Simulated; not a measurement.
# KCl with Li replacing K: Gradients around a point defect

Defect: Li replacing K, neutral cell, 32 atoms; a supercell of KCl (CsCl type, Pm-3m) built from a computed structure from the Materials Project (it need not be an observed phase), with all atoms left at the host's positions.

```cif
data_K15LiCl16
_symmetry_space_group_name_H-M 'Fm-3m'
_symmetry_Int_Tables_number 225
_cell_length_a 15.3568
_cell_length_b 15.3568
_cell_length_c 15.3568
_cell_angle_alpha 90.000
_cell_angle_beta 90.000
_cell_angle_gamma 90.000
loop_
_atom_site_label
_atom_site_type_symbol
_atom_site_symmetry_multiplicity
_atom_site_Wyckoff_symbol
_atom_site_fract_x
_atom_site_fract_y
_atom_site_fract_z
Li Li 4 a 0.0000 0.0000 0.0000
K2 K 24 d 0.0000 0.2500 0.2500
K5 K 8 c 0.2500 0.2500 0.2500
K8 K 24 e 0.2500 0.5000 0.5000
K12 K 4 b 0.5000 0.5000 0.5000
Cl17 Cl 32 f 0.1250 0.1250 0.1250
Cl21 Cl 32 f 0.3750 0.3750 0.3750
```

One atom of each set is listed; the run and its k-mesh use a cell of 32 atoms with edges of 10.86, 10.86, 10.86 Å.

All values are calculated (DFT, PBE, plane waves and PAW, scalar-relativistic, 420 eV cutoff, Γ-centred 2×2×2 k-points, Fermi–Dirac smearing 0.01 eV), not measured.

Conventions: |V_zz| ≥ |V_yy| ≥ |V_xx|, η = (V_xx − V_yy)/V_zz, C_Q = eQV_zz/h.

Moments used: Q(7Li) = -40.10 mb; Q(35Cl) = -81.12 mb; Q(39K) = 60.30 mb.

(1) What gradients do the nuclei at and around the defect feel?

## Answers

(1) The run is not spin-polarised.

```tsv
site	atoms alike	distance (Å)	V_zz (10²¹ V/m²)	η	C_Q (MHz)
Li	1	0.00	0.00	–	0
Cl17	8	3.32	1.20	0.00	-2.34
K8	6	3.84	-0.11	0.00	-0.154
K2	6	5.43	0.018	0.40	0.027
Cl21	8	6.37	0.030	0.00	-0.059
K5	2	6.65	0.00	–	0
K12	1	7.68	0.00	–	0
```

In the pure host every site is cubic and has no gradient, so all of these come from the defect and its images; values under about 0.05 can also be numerical noise.

The impurity has 8 Cl at 3.32 Å.

The defect repeats with the cell of 32 atoms, so it feels its images. K2, Cl21, K5 and K12 lie about as near to a second image as to the first, so V_zz and η there (zeros too) aren't those beside a lone defect. The neighbours have not yet relaxed around the defect (largest force 0.18 eV/Å), so a real crystal will differ.

Time and hardware: the run behind this (32 atoms in its input) took 37 s of wall time on one thread of Arm Neoverse V2. Command: `dft run input.yaml --threads 1 --pin off --max-ram 3072MiB --backend cpu --events-out ev --progress --plain --runs-dir out`. The machine was shared, so the time is rough. The program was a development build.
